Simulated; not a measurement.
# GeTe: how the settings move a single-point run

Question: which choices in the input matter for GeTe?

Computed with an electronic-structure code (reference: DFT, PBEsol, all-electron LAPW, scalar-relativistic, unless a step's input says otherwise).

### Step 1. The structure to begin with

The structure is trigonal, space group R3m (No. 160). The conventional cell has a = 4.154 Å, b = 4.154 Å, c = 10.944 Å, α = 90.00°, β = 90.00°, γ = 120.00°. Ge (site symmetry 3m) is surrounded by 3 Te at 2.79 Å. Te (site symmetry 3m) is surrounded by 3 Ge at 2.79 Å.

As a file:

```xyz
2
Lattice="2.0769 1.1991 3.6481 -2.0769 1.1991 3.6481 0.0000 -2.3982 3.6481" Properties=species:S:1:pos:R:3 pbc="T T T"
Ge    0.0000    0.0000    0.0851
Te    0.0000    0.0000    5.1572
```

### Step 2. Reference

Input file input.yaml:

```yaml
crystal:
  lattice:
    - [2.0768917802, 1.1990940284, 3.64810814]
    - [-2.0768917802, 1.1990940284, 3.64810814]
    - [0.0, -2.3981880567, 3.64810814]
  atoms:
    - { symbol: Ge, position: [0.00777681, 0.00777681, 0.00777681] }
    - { symbol: Te, position: [0.47122319, 0.47122319, 0.47122319] }
kpoints:
  mp_grid: { grid: [9, 9, 9] }
scf:
  occupations: { method: fermi_dirac, width: 0.03 }
hamiltonian:
  xc: pbesol
  pseudopotentials: { kind: all_electron, lapw: { basis_error: 0.00025 } }
output:
  forces: true
  stress: true
  eigenvalues: true
```

On the command line:

```console
> dft run input.yaml --threads 1 --pin off --max-ram 2048MiB --backend cpu --events-out ev --progress --plain --runs-dir out
```

Excerpt of the output:

```text
[...]
Basis set: ecut = 279.2917848763272 eV, 561 PW (Γ), exchange–correlation at level 2
[...]
k-points: 85 of 729 (time reversal used)
[...]
SCF iter   1: F=—  HF=-241880.972562 eV  |F-HF|=—  |Δ(HF+E_count)|=         —  Δρ=1.22e-2  dr2=6.75e-2  ethr=1.46e-4  ⟨swp⟩=3.0  Hψ=15749  notcnv=0
preconditioner: auto → none  [insulator: Δε(μ)=0.655 eV  Ē_g=10.086 eV  σ=0.030 eV  W_gap=1.00  n_scr=14 (ndim 8)  ℏωp=15.9 eV  f_vac=0.030  D(μ)=0.00/eV (n_scr^D=0)  ε∞_Penn≈3.5]
SCF iter   2: F=—  HF=-241880.959948 eV  |F-HF|=—  |Δ(HF+E_count)|=   1.26e-2  Δρ=5.72e-3  dr2=1.38e-2  ethr=1.46e-4  ⟨swp⟩=2.0  Hψ=7351  notcnv=0
[...]
SCF iter   6: F=—  HF=-241880.958307 eV  |F-HF|=—  |Δ(HF+E_count)|=   3.87e-8  Δρ=1.53e-5  dr2=1.42e-7  ethr=4.62e-9  ⟨swp⟩=2.8  Hψ=7141  notcnv=0
SCF iter   7: F=-241880.958307 eV  HF=-241880.958307 eV  |F-HF|=3.84e-9  |Δ(HF+E_count)|=   1.56e-7  Δρ=4.80e-6  dr2=9.34e-9  ethr=3.09e-10  ⟨swp⟩=2.1  Hψ=7014  notcnv=0
[...]
SCF converged after 7 iterations
Free energy (F): -241880.958307 eV
[...]
E sigma→0 (E₀):  -241880.958307 eV
[...]
Fermi energy:    11.119796 eV
[...]
  P = ⅓ Tr σ = -0.4289 GPa (-4.289 kbar)
[...]
```

It took 31 s on 1 thread of Intel Xeon Platinum 8488C (Sapphire Rapids), shared host; peak memory 0.49 GiB.

### Step 3. Again, with dr2_threshold 1.0e-09, xc_grid 4

Edit input.yaml of step 2 so:

```diff
@@ -12,2 +12,3 @@
   occupations: { method: fermi_dirac, width: 0.03 }
+  convergence: { dr2_threshold: 1.0e-09 }
 hamiltonian:
@@ -19 +20,3 @@
   eigenvalues: true
+basis:
+  xc_grid: 4
```

On the command line:

```console
> dft run input.yaml --threads 1 --pin off --max-ram 2048MiB --backend cpu --events-out ev --progress --plain --runs-dir out
```

The log of the run, cut to the lines that bear on the results:

```text
LAPW: plane waves up to 8.562 Å⁻¹, error target 2.5e-4 eV per atom; small_component_spin mean_spin; Ge in spheres of 1.368 Å, 22 of its electrons in bands, Dirac shells []; Te in spheres of 1.421 Å, 24 of its electrons in bands, Dirac shells []
[...]
Pseudopotentials: kind: all_electron
Pseudopotential: Ge, LAPW, valence charge 22, Koelling and Harmon's equation, gaussian nucleus
Pseudopotential: Te, LAPW, valence charge 24, Koelling and Harmon's equation, gaussian nucleus
Functional definition: PBEsol
[...]
Crystal: 2 atoms, lattice volume = 54.511 Å³
Basis set: ecut = 279.2917848763272 eV, 561 PW (Γ), exchange–correlation at level 4
Bands: 28, of which v1, the nominal top of the filled ones, is band 23 counted from 1 (22 counted from 0)
Symmetry: 6 space group operations
Space group: R3m (ITA 160), of the structure as read, at distance tolerance 3.8e-5 Å
k-points: 85 of 729 (time reversal used)
[...]
SCF iter   1: F=—  HF=-241880.972562 eV  |F-HF|=—  |Δ(HF+E_count)|=         —  Δρ=1.22e-2  dr2=6.75e-2  ethr=1.46e-4  ⟨swp⟩=3.0  Hψ=15749  notcnv=0
[...]
the basis was enlarged: its passes take 319.8 KiB over the memory plan, 1 of 1 planned eigensolver slots
[...]
SCF iter   8: F=-241880.958307 eV  HF=-241880.958307 eV  |F-HF|=4.66e-10  |Δ(HF+E_count)|=   4.89e-9  Δρ=8.59e-7  dr2=4.97e-10  ethr=2.03e-11  ⟨swp⟩=3.0  Hψ=7264  notcnv=0
[...]
SCF converged after 8 iterations
Free energy (F): -241880.958307 eV
[...]
E sigma→0 (E₀):  -241880.958307 eV
Entropy (-TS):   -0.000000 eV (-0.000 meV/atom)
Fermi energy:    11.119821 eV
[...]
--- Forces (eV/Å), atoms counted from 1 ---
  atom   1  Ge    -0.00000000    -0.00000000    -0.25185832
  atom   2  Te     0.00000000     0.00000000     0.25186061
[...]
--- Stress (GPa, compression-positive) ---
       -0.204318      -0.000000      -0.000000
       -0.000000      -0.204318      -0.000000
       -0.000000      -0.000000      -0.878254
  P = ⅓ Tr σ = -0.4290 GPa (-4.290 kbar)
--- Band table (eV; the first three rows and the last of 85) ---
[...]
```

It took 36 s on 1 thread of Intel Xeon Platinum 8488C (Sapphire Rapids), shared host; peak memory 0.5 GiB.

The changed input (convergence setting and numerical grids) leaves the energy the same to the digits printed.

### Step 4. Changing settings: dr2_threshold 1.0e-08, xc_grid 4

Edit input.yaml of step 2 so:

```diff
@@ -12,2 +12,3 @@
   occupations: { method: fermi_dirac, width: 0.03 }
+  convergence: { dr2_threshold: 1.0e-08 }
 hamiltonian:
@@ -19 +20,3 @@
   eigenvalues: true
+basis:
+  xc_grid: 4
```

On the command line:

```console
> dft run input.yaml --threads 1 --pin off --max-ram 2048MiB --backend cpu --events-out ev --progress --plain --runs-dir out
```

The log of the run, cut to the lines that bear on the results:

```text
LAPW: plane waves up to 8.562 Å⁻¹, error target 2.5e-4 eV per atom; small_component_spin mean_spin; Ge in spheres of 1.368 Å, 22 of its electrons in bands, Dirac shells []; Te in spheres of 1.421 Å, 24 of its electrons in bands, Dirac shells []
[...]
[... 4 set-up lines as earlier in the session ...]
[...]
Crystal: 2 atoms, lattice volume = 54.511 Å³
Basis set: ecut = 279.2917848763272 eV, 561 PW (Γ), exchange–correlation at level 4
Bands: 28, of which v1, the nominal top of the filled ones, is band 23 counted from 1 (22 counted from 0)
[... 2 set-up lines as earlier in the session ...]
[...]
the basis was enlarged: its passes take 319.8 KiB over the memory plan, 1 of 1 planned eigensolver slots
[...]
SCF iter   8: F=-241880.958307 eV  HF=-241880.958307 eV  |F-HF|=4.66e-10  |Δ(HF+E_count)|=   4.89e-9  Δρ=8.59e-7  dr2=4.97e-10  ethr=2.03e-11  ⟨swp⟩=3.0  Hψ=7264  notcnv=0
[...]
SCF converged after 8 iterations
Free energy (F): -241880.958307 eV
[...]
E sigma→0 (E₀):  -241880.958307 eV
Entropy (-TS):   -0.000000 eV (-0.000 meV/atom)
Fermi energy:    11.119821 eV
[...]
--- Forces (eV/Å), atoms counted from 1 ---
  atom   1  Ge    -0.00000000    -0.00000000    -0.25185832
  atom   2  Te     0.00000000     0.00000000     0.25186061
[...]
--- Stress (GPa, compression-positive) ---
       -0.204318      -0.000000      -0.000000
       -0.000000      -0.204318      -0.000000
       -0.000000      -0.000000      -0.878254
  P = ⅓ Tr σ = -0.4290 GPa (-4.290 kbar)
--- Band table (eV; the first three rows and the last of 85) ---
[...]
```

It took 38 s on 1 thread of Intel Xeon Platinum 8488C (Sapphire Rapids), shared host; peak memory 0.49 GiB.

The changed input (convergence setting and numerical grids) leaves the energy the same to the digits printed.

### Step 5. Side by side

```tsv
run	ending	energy change	pressure (GPa)	gap (eV)	force (eV/Å)	cycles	time
reference	converged	0	-0.4	0.63	0.25	7	31 s
1: dr2_threshold 1.0e-09, xc_grid 4	converged	0.0 meV/atom	-0.4	0.63	0.25	8	36 s
2: dr2_threshold 1.0e-08, xc_grid 4	converged	0.0 meV/atom	-0.4	0.63	0.25	8	38 s
```

Residual by cycle in the longest SCF loop of each run; runs are numbered as in the table. The quantity is the density residual dr2, in eV.

```tsv
cycle	reference	run 1	run 2
1	0.0675	0.0675	0.0675
2	0.0138	0.0138	0.0138
3	0.0024	0.0024	0.0024
4	2.8e-5	2.8e-5	2.8e-5
5	2.1e-6	2.1e-6	2.1e-6
6	1.4e-7	1.4e-7	1.4e-7
7	9.3e-9	9.3e-9	9.3e-9
8	-	5.0e-10	5.0e-10
```

**Reading.** Among the runs that keep the physical model, none moves the energy noticeably. The gap of the sound run lacks spin-orbit coupling.
